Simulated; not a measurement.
# Migration of Co in Si

How high is the barrier in Si when interstitial Co hops to an equivalent place? Supercell of 32 sites; relaxed ends, then a climbing-image band.

Method: DFT LDA, scalar-relativistic, plane waves, PAW.

### Step 1. The starting structure

It takes space group Fd-3m (No. 227, cubic). The conventional cell has a = 5.444 Å, b = 5.444 Å, c = 5.444 Å, α = 90.00°, β = 90.00°, γ = 90.00°. Si (site symmetry -43m) is surrounded by 4 Si at 2.36 Å.

Coordinates:

```cif
data_structure
_symmetry_space_group_name_H-M 'Fd-3m:1'
_symmetry_Int_Tables_number 227
_cell_length_a 5.4437
_cell_length_b 5.4437
_cell_length_c 5.4437
_cell_angle_alpha 90.000
_cell_angle_beta 90.000
_cell_angle_gamma 90.000
_cell_volume 161.32
loop_
_atom_site_label
_atom_site_type_symbol
_atom_site_symmetry_multiplicity
_atom_site_Wyckoff_symbol
_atom_site_fract_x
_atom_site_fract_y
_atom_site_fract_z
_atom_site_occupancy
Si1 Si 8 a 0.25000 0.25000 0.25000 1
```

The structure comes from the Materials Project (structure only).

### Step 2. A first look at the start

Input file input.yaml:

```yaml
crystal:
  lattice:
    - [0.0, 2.72185119, 2.72185119]
    - [2.72185119, 0.0, 2.72185119]
    - [2.72185119, 2.72185119, 0.0]
  atoms:
    - { symbol: Si, position: [0.75, 0.75, 0.75] }
    - { symbol: Si, position: [0.5, 0.5, 0.5] }
basis:
  ecutwfc: 420
kpoints:
  mp_grid: { grid: [6, 6, 6] }
hamiltonian:
  xc: lda
scf:
  occupations: { method: gaussian, width: 0.1 }
output:
  forces: true
  stress: true
  eigenvalues: true
```

Command:

```bash
dft run input.yaml --threads 8 --pin off --max-ram 20480MiB --backend cpu --events-out ev --progress --plain --runs-dir out
```

The log of the run (excerpt; [...] marks lines left out):

```text
Warning: RAYON_NUM_THREADS=8 ignored (pool sized by the plan → 8); use --threads N
[...]
Pseudopotentials: kind: paw
Pseudopotential: Si, paw, valence charge 4, recommended cutoff 420 eV (normal), Si.paw
Functional definition: SPW92
[...]
Crystal: 2 atoms, lattice volume = 40.330 Å³
Basis set: ecut = 420 eV, 749 PW (Γ)
Bands: 8, of which v1, the nominal top of the filled ones, is band 4 counted from 1 (3 counted from 0)
Symmetry: 48 space group operations
Space group: Fd-3m (ITA 227), of the structure as read, at distance tolerance 3.4e-5 Å
k-points: 16 of 216
[...]
SCF iter   1: F=—  HF=-1217.265494 eV  |F-HF|=—  |Δ(HF+E_count)|=         —  Δρ=4.05e-3  dr2=3.97e-3  ethr=1.77e-3  ⟨swp⟩=5.6  Hψ=1092  notcnv=0
[...]
SCF iter   6: F=-1217.264650 eV  HF=-1217.264650 eV  |F-HF|=0.00e0  |Δ(HF+E_count)|=   2.71e-9  Δρ=1.61e-7  dr2=5.15e-12  ethr=1.28e-10  ⟨swp⟩=2.0  Hψ=419  notcnv=0
[...]
SCF converged after 6 iterations
Free energy (F): -1217.264650 eV
[...]
E sigma→0 (E₀):  -1217.264650 eV
Entropy (-TS):   -0.000000 eV (-0.000 meV/atom)
Fermi energy:    6.284612 eV
[...]
--- Forces (eV/Å), atoms counted from 1 ---
  atom   1  Si    -0.00000000    -0.00000000     0.00000000
  atom   2  Si     0.00000000    -0.00000000     0.00000000
[...]
--- Stress (GPa, compression-positive) ---
       -2.059014       0.000000       0.000000
        0.000000      -2.059014       0.000000
       -0.000000      -0.000000      -2.059014
  P = ⅓ Tr σ = -2.0590 GPa (-20.590 kbar)
--- Band table (eV; the first three rows and the last of 16) ---
  k-point 0: bands = ["-5.9335", "5.9849", "5.9849", "5.9849", "8.5038", "8.5038", "8.5038", "9.0834"]
[...]
```

Run time: 0.15 s. Hardware: 8 threads of Intel Xeon 6975P-C (Granite Rapids), shared host; peak memory 0.32 GiB.

The probe gives pressure -2.1 GPa, largest force 0.00 eV/Å, gap on this mesh 0.61 eV. By this gap the next run takes a mesh of 8×8×8 and a smearing of 0.02 eV.

### Step 3. Full relaxation

input.yaml: that of step 2 with these lines changed.

```diff
@@ -11,3 +11,3 @@
 kpoints:
-  mp_grid: { grid: [6, 6, 6] }
+  mp_grid: { grid: [8, 8, 8] }
 hamiltonian:
@@ -15,3 +15,3 @@
 scf:
-  occupations: { method: gaussian, width: 0.1 }
+  occupations: { method: gaussian, width: 0.02 }
 output:
@@ -20 +20,6 @@
   eigenvalues: true
+relax:
+  adjacent_minimum: "off"
+  f_tol: 0.005
+  max_steps: 80
+  cell: { stress_tol: 0.05 }
```

Command:

```bash
dft run input.yaml --threads 8 --pin off --max-ram 20480MiB --backend cpu --events-out ev --progress --plain --runs-dir out
```

The log of the run:

```text
Warning: RAYON_NUM_THREADS=8 ignored (pool sized by the plan → 8); use --threads N
Engine: dft, x86_64-unknown-linux-gnu
Pseudopotentials: kind: paw
Pseudopotential: Si, paw, valence charge 4, recommended cutoff 420 eV (normal), Si.paw
Functional definition: SPW92
  exchange = slater_x
  correlation = pw_c
Crystal: 2 atoms, lattice volume = 40.330 Å³
Basis set: ecut = 420 eV, 749 PW (Γ)
Bands: 8, of which v1, the nominal top of the filled ones, is band 4 counted from 1 (3 counted from 0)
Symmetry: 48 space group operations
Space group: Fd-3m (ITA 227), of the structure as read, at distance tolerance 3.4e-5 Å
k-points: 29 of 512
Non-local potential: Si, projectors of the file, l = 0: 2, l = 1: 2, l = 2: 2
PAW form: soft (Blöchl's): semilocal exchange-correlation on the pseudo side does not see the compensation charge
PAW frozen core: Si, regenerated for the run's functional, and the local potential with it (the file was generated under x = pbe(κ = 0.804, μ = 0.2195149727645171), c = pbe(β = 0.06672455060314922))
PAW one-centre angular grid: Si, 110 points (default); XC on 64 Gauss nodes
Initial density: superposition of atomic densities (neutral atoms: chi_scale 0, normalization atom), corrected by the library's trained network
Initial wavefunctions: pseudopotential atomic-orbital guess
Functional: x = slater, c = lda
SCF iter   1: F=—  HF=-1217.286885 eV  |F-HF|=—  |Δ(HF+E_count)|=         —  Δρ=4.26e-3  dr2=4.35e-3  ethr=1.77e-3  ⟨swp⟩=6.2  Hψ=2110  notcnv=0
preconditioner: auto → none  [insulator: Δε(μ)=0.531 eV  Ē_g=9.377 eV  σ=0.020 eV  W_gap=1.00  n_scr=8 (ndim 8)  ℏωp=16.5 eV  f_vac=0.000  D(μ)=0.00/eV (n_scr^D=0)  ε∞_Penn≈4.1]
SCF iter   2: F=—  HF=-1217.286363 eV  |F-HF|=—  |Δ(HF+E_count)|=   5.22e-4  Δρ=1.97e-3  dr2=9.21e-4  ethr=5.44e-5  ⟨swp⟩=2.1  Hψ=539  notcnv=0
SCF iter   3: F=—  HF=-1217.286197 eV  |F-HF|=—  |Δ(HF+E_count)|=   1.66e-4  Δρ=8.31e-5  dr2=2.71e-6  ethr=1.15e-5  ⟨swp⟩=1.2  Hψ=244  notcnv=0
SCF iter   4: F=—  HF=-1217.286199 eV  |F-HF|=—  |Δ(HF+E_count)|=   1.47e-6  Δρ=2.88e-5  dr2=3.78e-7  ethr=3.39e-8  ⟨swp⟩=2.1  Hψ=348  notcnv=0
iter 5 did not close the SCF: its close was put off for the readings that it lacked (scf_convergence_deferred on its scf_iter line)
SCF iter   5: F=-1217.286199 eV  HF=-1217.286199 eV  |F-HF|=8.45e-9  |Δ(HF+E_count)|=   1.39e-7  Δρ=8.08e-6  dr2=1.96e-8  ethr=4.72e-9  ⟨swp⟩=2.0  Hψ=348  notcnv=0
SCF iter   6: F=-1217.286199 eV  HF=-1217.286199 eV  |F-HF|=7.28e-12  |Δ(HF+E_count)|=   6.08e-9  Δρ=2.15e-7  dr2=1.43e-11  ethr=2.45e-10  ⟨swp⟩=2.0  Hψ=817  notcnv=0
SCF 1 converged in 6 iterations: F = -1217.286199 eV  dr2 = 1.43e-11
relax step   1: F+E_penalty+E_count = -1217.28619870 eV  Δ(F+E_penalty+E_count) = +0.000e0 eV  max|allowed force component| = 1.850e-17 eV/Å  Δτ_max = 0.0000 Å  P = -2.114 GPa  Ω = 40.330 Å³  (6 SCF iters, dr2 threshold 1.00e-7 eV, accepted)
Crystal: 2 atoms, lattice volume = 39.630 Å³
Initial density: handed on by an earlier stage of this run
Initial wavefunctions: those handed on with the density
iter 1 solved again at ethr=8.53e-6 eV; its pass at ethr=3.10e-3 eV (dr2=6.83e-4 eV) is discarded
SCF iter   1: F=—  HF=-1217.292480 eV  |F-HF|=—  |Δ(HF+E_count)|=         —  Δρ=1.11e-3  dr2=7.08e-4  ethr=8.53e-6  ⟨swp⟩=2.2  Hψ=2178  notcnv=0
preconditioner: auto → none  [insulator: Δε(μ)=0.513 eV  Ē_g=9.465 eV  σ=0.020 eV  W_gap=1.00  n_scr=8 (ndim 8)  ℏωp=16.7 eV  f_vac=0.000  D(μ)=0.00/eV (n_scr^D=0)  ε∞_Penn≈4.1]
SCF iter   2: F=—  HF=-1217.292215 eV  |F-HF|=—  |Δ(HF+E_count)|=   2.66e-4  Δρ=3.94e-4  dr2=7.62e-5  ethr=8.53e-6  ⟨swp⟩=2.0  Hψ=330  notcnv=0
SCF iter   3: F=—  HF=-1217.292185 eV  |F-HF|=—  |Δ(HF+E_count)|=   2.93e-5  Δρ=4.92e-5  dr2=6.88e-7  ethr=9.53e-7  ⟨swp⟩=2.0  Hψ=348  notcnv=0
SCF iter   4: F=-1217.292185 eV  HF=-1217.292185 eV  |F-HF|=2.68e-10  |Δ(HF+E_count)|=   1.22e-7  Δρ=2.09e-6  dr2=1.53e-9  ethr=2.50e-9  ⟨swp⟩=5.3  Hψ=1250  notcnv=0
SCF 2 converged in 4 iterations: F = -1217.292185 eV  dr2 = 1.53e-9
relax step   2: F+E_penalty+E_count = -1217.29218534 eV  Δ(F+E_penalty+E_count) = -5.987e-3 eV  max|allowed force component| = 3.932e-17 eV/Å  Δτ_max = 0.0000 Å  P = -0.518 GPa  Ω = 39.630 Å³  energy of the carried Pulay correction = +1.885e-4 eV  (4 SCF iters, dr2 threshold 2.00e-7 eV, accepted)
Crystal: 2 atoms, lattice volume = 39.408 Å³
iter 1 solved again at ethr=9.08e-7 eV; its pass at ethr=3.10e-3 eV (dr2=7.26e-5 eV) is discarded
SCF iter   1: F=—  HF=-1217.292624 eV  |F-HF|=—  |Δ(HF+E_count)|=         —  Δρ=3.62e-4  dr2=7.50e-5  ethr=9.08e-7  ⟨swp⟩=1.9  Hψ=2100  notcnv=0
preconditioner: auto → none  [insulator: Δε(μ)=0.495 eV  Ē_g=9.489 eV  σ=0.020 eV  W_gap=1.00  n_scr=8 (ndim 8)  ℏωp=16.7 eV  f_vac=0.000  D(μ)=0.00/eV (n_scr^D=0)  ε∞_Penn≈4.1]
SCF iter   2: F=—  HF=-1217.292596 eV  |F-HF|=—  |Δ(HF+E_count)|=   2.81e-5  Δρ=1.28e-4  dr2=8.04e-6  ethr=9.08e-7  ⟨swp⟩=2.0  Hψ=331  notcnv=0
SCF iter   3: F=-1217.292593 eV  HF=-1217.292593 eV  |F-HF|=1.67e-8  |Δ(HF+E_count)|=   3.02e-6  Δρ=1.61e-5  dr2=7.31e-8  ethr=2.50e-9  ⟨swp⟩=3.7  Hψ=1240  notcnv=0
SCF 3 converged in 3 iterations: F = -1217.292593 eV  dr2 = 7.31e-8
relax step   3: F+E_penalty+E_count = -1217.29259261 eV  Δ(F+E_penalty+E_count) = -4.073e-4 eV  max|allowed force component| = 3.932e-17 eV/Å  Δτ_max = 0.0000 Å  P = +0.020 GPa  Ω = 39.408 Å³  energy of the carried Pulay correction = +2.490e-4 eV  (3 SCF iters, dr2 threshold 2.00e-7 eV, accepted)
Initial wavefunctions: pseudopotential atomic-orbital guess (no wavefunctions were taken with the density)
iter 1 solved again at ethr=1.06e-7 eV; its pass at ethr=3.10e-3 eV (dr2=8.45e-6 eV) is discarded
SCF iter   1: F=—  HF=-1217.292354 eV  |F-HF|=—  |Δ(HF+E_count)|=         —  Δρ=2.67e-5  dr2=9.16e-8  ethr=1.06e-7  ⟨swp⟩=3.0  Hψ=2826  notcnv=0
preconditioner: auto → none  [insulator: Δε(μ)=0.491 eV  Ē_g=9.487 eV  σ=0.020 eV  W_gap=1.00  n_scr=8 (ndim 8)  ℏωp=16.7 eV  f_vac=0.000  D(μ)=0.00/eV (n_scr^D=0)  ε∞_Penn≈4.1]
SCF iter   2: F=—  HF=-1217.292355 eV  |F-HF|=—  |Δ(HF+E_count)|=   1.30e-6  Δρ=1.32e-5  dr2=2.16e-8  ethr=1.15e-9  ⟨swp⟩=1.1  Hψ=236  notcnv=0
SCF iter   3: F=—  HF=-1217.292355 eV  |F-HF|=—  |Δ(HF+E_count)|=   1.35e-8  Δρ=3.90e-7  dr2=2.46e-11  ethr=2.69e-10  ⟨swp⟩=1.0  Hψ=236  notcnv=0
SCF iter   4: F=-1217.292355 eV  HF=-1217.292355 eV  |F-HF|=1.14e-12  |Δ(HF+E_count)|=  2.68e-11  Δρ=7.83e-8  dr2=7.56e-13  ethr=1.00e-12  ⟨swp⟩=6.2  Hψ=1021  notcnv=0
SCF 4 converged in 4 iterations: F = -1217.292355 eV  dr2 = 7.56e-13
relax step   4: F+E_penalty+E_count = -1217.29235526 eV  Δ(F+E_penalty+E_count) = +2.374e-4 eV  max|allowed force component| = 7.401e-17 eV/Å  Δτ_max = 0.0000 Å  P = +0.012 GPa  Ω = 39.408 Å³  stress off target by 1.16e-2 GPa  SCF on the basis re-selected at this cell (its energy is not comparable with the rows above)  (4 SCF iters)
basis re-selected at this cell: Δ(F+E_penalty+E_count) = +2.374e-4 eV, ΔP = -0.008 GPa vs the last step (what re-selecting the basis moved, of the pressure what is left beyond the Pulay correction that the steps carried, after the strain that the cell walked since its last selection, with what the two solves' SCF thresholds leave and, on support functions, any second-order correction that the steps lacked; it is no measure of the basis error at this ecutwfc). This SCF's stress stands 1.16e-2 GPa from its target on what of the cell is left free (relax.cell.stress_tol is 5.00e-2 GPa) and its largest allowed force component is 7.40e-17 eV/Å (relax.f_tol is 5.00e-3 eV/Å): within both
SCF converged after 4 iterations
Free energy (F): -1217.292355 eV
Harris-Foulkes:  -1217.292355 eV  (|F-HF|=1.14e-12)
Internal energy: -1217.292355 eV  (E = F + TS)
E sigma→0 (E₀):  -1217.292355 eV
Fermi energy:    6.465677 eV
--- Per-component energies (eV) ---
  E_band       = 8.809584
  E_kinetic    = 81.489061
  E_local      = -55.931839  (includes V_loc(G=0)·N_el)
  E_nonlocal   = 54.261932
  E_hartree    = 14.698963
  E_xc         = -109.860479
  E_vxc        = -94.576196  (∫ρ·V_xc dr)
  E_paw        = -972.370245  (= ΣΔE_a)
  E_vpaw       = -5.831314  (= ΣTr[D̂ρ^β])
  E_aug_tail   = 0.000011  (compensation charges beyond the density's cutoff)
  E_ewald      = -229.748422
  E_core_change = 0.168661  (= ΣΔE_core)
  E_smearing   = -0.000000  (= −TS)
  E_closure    = 0.000000  (closes the sum)
  Σ components = -1217.292355   (vs F -1217.292355, Δ=0.00e0)
--- Forces (eV/Å), atoms counted from 1 ---
  atom   1  Si     0.00000000     0.00000000     0.00000000
  atom   2  Si    -0.00000000    -0.00000000    -0.00000000
  max |Σ_I F_I| component: 1.85e-17 eV/Å
--- Stress (GPa, compression-positive) ---
        0.011641      -0.000000       0.000000
       -0.000000       0.011641      -0.000000
       -0.000000       0.000000       0.011641
  P = ⅓ Tr σ = 0.0116 GPa (0.116 kbar)
--- Band table (eV; the first three rows and the last of 29) ---
  k-point 0: bands = ["-5.8542", "6.2205", "6.2205", "6.2205", "8.7527", "8.7527", "8.7527", "9.5835"]
  k-point 1: bands = ["-5.6472", "4.6002", "5.9264", "5.9264", "8.6827", "9.1830", "9.1830", "10.9249"]
  k-point 2: bands = ["-5.0428", "2.2444", "5.4511", "5.4511", "8.1950", "9.6980", "9.6980", "13.1023"]
  k-point 28: bands = ["-1.4793", "-1.4793", "2.2757", "2.2757", "10.4031", "10.4031", "11.1977", "11.1977"]
--- Relaxed structure (3 steps of the walk, 3 accepted, 1 SCFs on fresh bases) ---
  F+E_penalty+E_count = -1217.29235526 eV   max|allowed force component| = 7.401e-17 eV/Å   (the final SCF, on the basis selected at the relaxed cell)
  cell:  # Å, volume = 39.4085 Å³
    - [5.09537203289559e-35, 2.7009711435881973, 2.7009711435881973]
    - [2.7009711435881973, -5.286448484129175e-34, 2.7009711435881973]
    - [2.7009711435881973, 2.7009711435881973, 1.3375351586350922e-34]
  atoms:
    - { symbol: Si, position: [0.75, 0.75, 0.75] }
    - { symbol: Si, position: [0.5000000000000001, 0.5000000000000001, 0.5000000000000001] }
```

Run time: 0.42 s. Hardware: 8 threads of Intel Xeon 6975P-C (Granite Rapids), shared host; peak memory 0.34 GiB.

The steps of the relaxation:

| step | energy from step 1 (eV/cell) | largest force component (eV/Å) | pressure (GPa) | volume (Å³) |
| --- | --- | --- | --- | --- |
| 1 | 0.0000 | 0.0000 | -2.11 | 40.33 |
| 2 | -0.0060 | 0.0000 | -0.52 | 39.63 |
| 3 | -0.0064 | 0.0000 | 0.02 | 39.41 |
| 4 | -0.0062 | 0.0000 | 0.01 | 39.41 |

Step 1 is the start. Step 4 repeats the geometry before it on a plane-wave basis chosen anew for that cell, so its energy need not be comparable with the rows above.

Lengths and angles in the start's conventional setting:

|  | before | after | change |
| --- | --- | --- | --- |
| a (Å) | 5.444 | 5.402 | -0.8 % |
| b (Å) | 5.444 | 5.402 | -0.8 % |
| c (Å) | 5.444 | 5.402 | -0.8 % |
| volume (Å³/atom) | 20.16 | 19.70 | -2.3 % |
| shortest distance (Å) | 2.357 | 2.339 | -0.8 % |
| space group (0.01 Å) | Fd-3m | Fd-3m | same |

The run keeps the 48 symmetry operations of the start, so it could not have lowered the symmetry.

### Step 4. Changed: ecutrho_ratio 8, mp_grid.grid [6, 6, 6], chi_scale 0.3

Input file input.yaml:

```yaml
crystal:
  lattice:
    - [0.0, 2.7009711436, 2.7009711436]
    - [2.7009711436, 0.0, 2.7009711436]
    - [2.7009711436, 2.7009711436, 0.0]
  atoms:
    - { symbol: Si, position: [0.75, 0.75, 0.75] }
    - { symbol: Si, position: [0.5, 0.5, 0.5] }
basis:
  ecutwfc: 420
  ecutrho_ratio: 8
kpoints:
  mp_grid: { grid: [6, 6, 6] }
hamiltonian:
  xc: lda
scf:
  occupations: { method: gaussian, width: 0.02 }
  initial_density: { chi_scale: 0.3 }
output:
  forces: true
  eigenvalues: true
  stress: true
```

Command:

```bash
dft run input.yaml --threads 8 --pin off --max-ram 20480MiB --backend cpu --events-out ev --progress --plain --runs-dir out
```

The log of the run (excerpt; [...] marks lines left out):

```text
Warning: RAYON_NUM_THREADS=8 ignored (pool sized by the plan → 8); use --threads N
[...]
Pseudopotentials: kind: paw
Pseudopotential: Si, paw, valence charge 4, recommended cutoff 420 eV (normal), Si.paw
Functional definition: SPW92
[...]
Crystal: 2 atoms, lattice volume = 39.408 Å³
Basis set: ecut = 420 eV, 749 PW (Γ)
Bands: 8, of which v1, the nominal top of the filled ones, is band 4 counted from 1 (3 counted from 0)
Symmetry: 48 space group operations
[...]
--- Forces (eV/Å), atoms counted from 1 ---
  atom   1  Si    -0.00000000     0.00000000    -0.00000000
  atom   2  Si     0.00000000     0.00000000    -0.00000000
[...]
--- Stress (GPa, compression-positive) ---
        0.078091      -0.000000      -0.000000
       -0.000000       0.078091      -0.000000
       -0.000000       0.000000       0.078091
  P = ⅓ Tr σ = 0.0781 GPa (0.781 kbar)
--- Band table (eV; the first three rows and the last of 16) ---
  k-point 0: bands = ["-5.8491", "6.2276", "6.2276", "6.2276", "8.7564", "8.7564", "8.7564", "9.5903"]
[...]
```

Run time: 0.16 s. Hardware: 8 threads of Intel Xeon 6975P-C (Granite Rapids), shared host; peak memory 0.31 GiB.

| run | ending | energy change | pressure (GPa) | gap (eV) | force (eV/Å) | cycles | time |
| --- | --- | --- | --- | --- | --- | --- | --- |
| step 3 | converged | 0 | 0.0 | 0.49 | 0.00 | - | 0.42 s |
| variant | converged | +10.9 meV/atom | 0.1 | 0.57 | 0.00 | 6 | 0.16 s |

Changing the k-point mesh and start moves the energy by +10.9 meV/atom, and the gap on the mesh goes from 0.49 to 0.57 eV. Sampling errors of the energy have no fixed sign. Of the settings changed, the mesh is the one that moves energies this far. A gap read on a mesh depends on which points the mesh holds, and a coarse mesh shifts the density too. The variant is not converged in its settings.

### Step 5. Second relaxation, mesh chosen anew

input.yaml: that of step 3 with these lines changed.

```diff
@@ -2,5 +2,5 @@
   lattice:
-    - [0.0, 2.72185119, 2.72185119]
-    - [2.72185119, 0.0, 2.72185119]
-    - [2.72185119, 2.72185119, 0.0]
+    - [0.0, 2.7009711436, 2.7009711436]
+    - [2.7009711436, 0.0, 2.7009711436]
+    - [2.7009711436, 2.7009711436, 0.0]
   atoms:
@@ -11,3 +11,3 @@
 kpoints:
-  mp_grid: { grid: [8, 8, 8] }
+  mp_grid: { grid: [12, 12, 12] }
 hamiltonian:
```

Command:

```bash
dft run input.yaml --threads 8 --pin off --max-ram 20480MiB --backend cpu --events-out ev --progress --plain --runs-dir out
```

The log of the run (excerpt; [...] marks lines left out):

```text
Warning: RAYON_NUM_THREADS=8 ignored (pool sized by the plan → 8); use --threads N
[...]
Pseudopotentials: kind: paw
Pseudopotential: Si, paw, valence charge 4, recommended cutoff 420 eV (normal), Si.paw
Functional definition: SPW92
[...]
Crystal: 2 atoms, lattice volume = 39.408 Å³
Basis set: ecut = 420 eV, 749 PW (Γ)
Bands: 8, of which v1, the nominal top of the filled ones, is band 4 counted from 1 (3 counted from 0)
Symmetry: 48 space group operations
[...]
--- Relaxed structure (1 steps of the walk, 1 accepted, 1 SCFs on fresh bases) ---
  F+E_penalty+E_count = -1217.29656280 eV   max|allowed force component| = 1.330e-17 eV/Å   (the final SCF, on the basis selected at the relaxed cell)
  cell:  # Å, volume = 39.4085 Å³
    - [0.0, 2.7009711436, 2.7009711436]
    - [2.7009711436, 0.0, 2.7009711436]
    - [2.7009711436, 2.7009711436, 0.0]
  atoms:
    - { symbol: Si, position: [0.7499999999999999, 0.7499999999999999, 0.7499999999999999] }
    - { symbol: Si, position: [0.49999999999999994, 0.49999999999999994, 0.49999999999999994] }
```

It took 0.4 s on 8 threads of Intel Xeon 6975P-C (Granite Rapids), shared host; peak memory 0.39 GiB.

The steps of the relaxation:

```
step  E - E(step 1) (eV/cell)  largest force component (eV/Å)  pressure (GPa)  volume (Å³)
   1                   0.0000                          0.0000            0.00        39.41
   2                   0.0000                          0.0000            0.00        39.41
```

Step 1 is the start. Step 2 repeats the geometry before it on a plane-wave basis chosen anew for that cell, so its energy need not be comparable with the rows above.

Lengths and angles in the start's conventional setting:

|  | before | after | change |
| --- | --- | --- | --- |
| a (Å) | 5.402 | 5.402 | 0.0 % |
| b (Å) | 5.402 | 5.402 | 0.0 % |
| c (Å) | 5.402 | 5.402 | 0.0 % |
| volume (Å³/atom) | 19.70 | 19.70 | 0.0 % |
| shortest distance (Å) | 2.339 | 2.339 | 0.0 % |
| space group (0.01 Å) | Fd-3m | Fd-3m | same |

The run keeps the 48 symmetry operations of the start, so it could not have lowered the symmetry.

### Step 6. The same system, input altered

input.yaml: that of step 5 with these lines changed.

```diff
@@ -13,9 +13,10 @@
 hamiltonian:
-  xc: lda
+  xc: scan0x
 scf:
   occupations: { method: gaussian, width: 0.02 }
+  max_iter: 60
 output:
   forces: true
+  eigenvalues: true
   stress: true
-  eigenvalues: true
 relax:
```

Command:

```bash
dft run input.yaml --threads 8 --pin off --max-ram 20480MiB --backend cpu --events-out ev --progress --plain --runs-dir out
```

The log of the run:

```text
Error: YAML parse error: error: line 14 column 7: hamiltonian.xc: unknown variant `scan0x`, expected one of `lda`, `lda-pw`, `pw92`, `pbe`, `pbesol`, `rpbe`, `revpbe`, `blyp`, `pbe0`, `revpbe0`, `b3lyp`, `b3lyp5`, `hse06`, `wpbeh`, `hiss`, `lc_wpbe`, `cam_b3lyp`, `hf`, `r2scan`, `r2scanh`, `r2scan0`, `r2scan50`
  --> <input>:14:7
   |
12 |   mp_grid: { grid: [12, 12, 12] }
13 | hamiltonian:
14 |   xc: scan0x
   |       ^ hamiltonian.xc: unknown variant `scan0x`, expected one of `lda`, `lda-pw`, `pw92`, `pbe`, `pbesol`, `rpbe`, `revpbe`, `blyp`, `pbe0`, `revpbe0`, `b3lyp`, `b3lyp5`, `hse06`, `wpbeh`, `hiss`, `lc_wpbe`, `cam_b3lyp`, `hf`, `r2scan`, `r2scanh`, `r2scan0`, `r2scan50`
15 | scf:
16 |   occupations: { method: gaussian, width: 0.02 }
   |
```

Run time: 0.02 s. Hardware: 8 threads of Intel Xeon 6975P-C (Granite Rapids), shared host; peak memory 0.029 GiB.

### Step 7. What went wrong

The run ended at the input check. It says: «line 14 column 7: hamiltonian.xc: unknown variant `scan0x`, expected one of `lda`, `lda-pw`, `pw92`, `pbe`, `pbesol`, `rpbe`, `revpbe`, `blyp`, ...»

Look at the input: hamiltonian.xc is scan0x. No functional of that name is defined in this program.

The cure: set hamiltonian.xc to lda. Any name on the list would pass the check; a listed functional of a like name need not be the same functional.

(Part 1 of 3 ends here.)
